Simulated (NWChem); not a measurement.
# C5H6 (cyclopentadiene): HF/pcseg-0

What is the electronic atomisation energy of C5H6 (cyclopentadiene) at HF/pcseg-0? 

The calculation is run with NWChem 7.3.0.

**Experimental background.**

NIST CCCBDB quotes, for the gas: dipole moment 0.42 D.

The results are compared with them further down.

### Step 1. The structure to begin with

The species is C5H6 (11 atoms), meant as a singlet with charge 0. As SMILES, `C1=CCC=C1`. The shape is that of a PBE0-D4/def2-TZVP optimisation.

Bond lengths: C1–C2 1.342 Å, C2–C3 1.493 Å, C3–C4 1.493 Å, C1–C5 1.460 Å, C4–C5 1.342 Å, C1–H6 1.082 Å, C2–H7 1.081 Å, C3–H8 1.098 Å, C3–H9 1.098 Å, C4–H10 1.081 Å, C5–H11 1.082 Å. Some angles: C1–C2–C3 109.1°, C2–C1–C5 109.2°, C2–C3–C4 103.4°, C3–C4–C5 109.1°, C1–C5–C4 109.2°, C1–C2–H7 126.8°, C3–C2–H7 124.1°, C2–C1–H6 126.1°, C5–C1–H6 124.7°, C2–C3–H8 112.0°.

### Step 2. A single-point energy at HF/pcseg-0

c5h6.xyz reads:

```xyz
11

C     -1.190900     0.435600    -0.253200
C     -0.728000     0.015400     0.934400
C      0.696000    -0.404800     0.781800
C      0.975900    -0.162000    -0.664000
C     -0.129400     0.325400    -1.248800
H     -2.189500     0.800700    -0.455900
H     -1.275300    -0.023600     1.866100
H      0.845500    -1.456900     1.058000
H      1.366100     0.173100     1.432000
H      1.927600    -0.357200    -1.138600
H     -0.232600     0.597500    -2.291400
```

c5h6.nw reads:

```
start c5h6
memory 2200 mb
charge 0

geometry units angstrom noautosym nocenter noautoz
   load c5h6.xyz
end

basis spherical bse
   * library pcseg-0
end

scf
   singlet
   rhf
   thresh 1e-08
   maxiter 80
   noprint "final vectors analysis"
end

task scf energy
```

Started as:

```sh
$ nwchem c5h6.nw > c5h6.out
```

What it wrote:

```text
[...]
  functions       =    57
[...]
  wavefunction    = RHF
[...]
         Total SCF energy =   -192.250040437619
      One-electron energy =   -569.463661753910
      Two-electron energy =    219.799697590382
 Nuclear repulsion energy =    157.413923725908
        Time for solution =      1.7s
[...]
```

Run time: 2.3 s. Hardware: 1 thread of Intel Xeon 6975P-C (Granite Rapids), shared host; peak memory 0.1 GiB.

### Step 3. The C atom

mymol.xyz reads:

```xyz
1
C
C      0.000000     0.000000     0.000000
```

mymol.nw reads:

```
start mymol
title "C"
memory 2200 mb
charge 0
geometry noautosym nocenter noautoz
  load format xyz mymol.xyz
end
basis spherical bse
  C library pcseg-0
end
scf
  triplet
  uhf
  thresh 1e-08
  maxiter 80
  noprint "final vectors analysis"
end
task scf
```

Run the same way, it converges to -37.58948 Eh (log not shown).

### Step 4. The H atom, same level

sp.nw reads:

```
start sp
memory total 2200 mb

geometry units angstroms noautosym nocenter noautoz
  H      0.000000     0.000000     0.000000
end

basis spherical bse
  * library pcseg-0
end

scf
  nopen 1
  uhf
  thresh 1e-08
  maxiter 80
  noprint "final vectors analysis"
end

task scf energy
```

Started as:

```sh
$ nwchem sp.nw > sp.out
```

What it wrote:

```text
[...]
  functions       =     2
[...]
  wavefunction    = UHF
[...]
         Total SCF energy =     -0.496354471079
      One electron energy =     -0.496354471079
      Two electron energy =      0.000000000000
 Nuclear repulsion energy =      0.000000000000
                       Sz =      0.5000
                 Sz(Sz+1) =      0.7500
                      S^2 =      0.7500
[...]
```

It took 0.56 s on 1 thread of Intel Xeon 6975P-C (Granite Rapids), shared host; peak memory 0.099 GiB.

### Step 5. What came out

At HF/pcseg-0:

| quantity | value |
| --- | --- |
| molecule: total energy | -192.25004 Eh |
| molecule: dipole moment | 0.46 D |
| C atom: total energy | -37.58948 Eh |
| C atom: dipole moment | 0.00 D |
| C atom: ⟨S²⟩ | 2.003 |
| H atom: total energy | -0.49635 Eh |
| H atom: dipole moment | 0.00 D |
| H atom: ⟨S²⟩ | 0.750 |
| electronic atomisation energy | 36.042 eV |

Taking the molecule apart into free atoms costs 36.04 eV (3477 kJ/mol), before zero-point energy and without spin-orbit coupling. Hartree–Fock lacks the correlation of the bonding pairs, which as a rule makes this value much too low; in minimal bases other errors can mask that. The basis has no polarisation functions, which makes bonds too weak. Mulliken charges (molecule) run from -0.64 on C3 to +0.29 on H8; they depend strongly on the basis. At HF/pcseg-0: Experiment gives 0.42 D for the dipole moment (NIST CCCBDB), so the computed value is 0.04 D (9 %) too high.
